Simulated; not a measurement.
Crystal: SnS2 (Berndtite-2T).

```
Sn S
1.0
     3.63900    0.00000    0.00000
    -1.81950    3.15147    0.00000
     0.00000    0.00000    5.86800
Sn S
1 2
Direct
  0.00000 0.00000 0.00000
  0.66667 0.33333 0.75000
  0.33333 0.66667 0.25000
```

- Program: an electronic-structure code
- Task: relaxation of cell and atoms
- Functional: PBE
- Dispersion: D3(BJ)
- Potentials or basis: built-in PAW
- Cutoff: 420 eV (not typed: the program's choice for these potentials)
- k mesh: 8 × 8 × 5
- Occupations: fermi-dirac, width 0.05 eV
- Spin: no spin polarisation

At the start: volume 22.43 Å³/atom.

**Question.** Where does the relaxation end?

**Answer.** It ends after 5 steps and the volume is 22.57 Å³/atom (+0.6 %); space group P-3m1 (No. 164, to 0.05 Å).

The path:
| step | energy change (eV) | largest force (eV/Å) | volume (Å³) |
| --- | --- | --- | --- |
| 1 | 0.0000 | 0.2602 | 67.30 |
| 2 | -0.0060 | 0.2082 | 67.90 |
| 3 | -0.0094 | 0.0194 | 68.30 |
| 4 | -0.0101 | 0.0023 | 67.71 |
| 5 | -0.0102 | 0.0023 | 67.71 |

Final structure:
```cif
data_structure
_symmetry_space_group_name_H-M 'P 1'
_symmetry_Int_Tables_number 1
_cell_length_a 3.6688
_cell_length_b 3.6688
_cell_length_c 5.8091
_cell_angle_alpha 90.000
_cell_angle_beta 90.000
_cell_angle_gamma 120.000
_cell_volume 67.71
loop_
_atom_site_label
_atom_site_type_symbol
_atom_site_fract_x
_atom_site_fract_y
_atom_site_fract_z
_atom_site_occupancy
Sn1 Sn 0.00000 0.00000 0.00000 1
S1 S 0.66667 0.33333 0.74553 1
S2 S 0.33333 0.66667 0.25447 1
```

Caveat: the plane-wave basis is chosen anew once the cell has moved, so the energies of steps on either side of that aren't comparable.

The PBE+D3(BJ) cell relaxation behind this (3 atoms in its input) took 19 s of wall time on 2 threads of Intel Xeon at 2.5 GHz (Skylake/Cascade Lake), with a peak memory of 0.39 GiB. The command was `dft run input.yaml --threads 2 --pin off --max-ram 5632MiB --backend cpu --events-out ev --progress --plain --runs-dir out`. The host was shared with other jobs. The program was a development build.
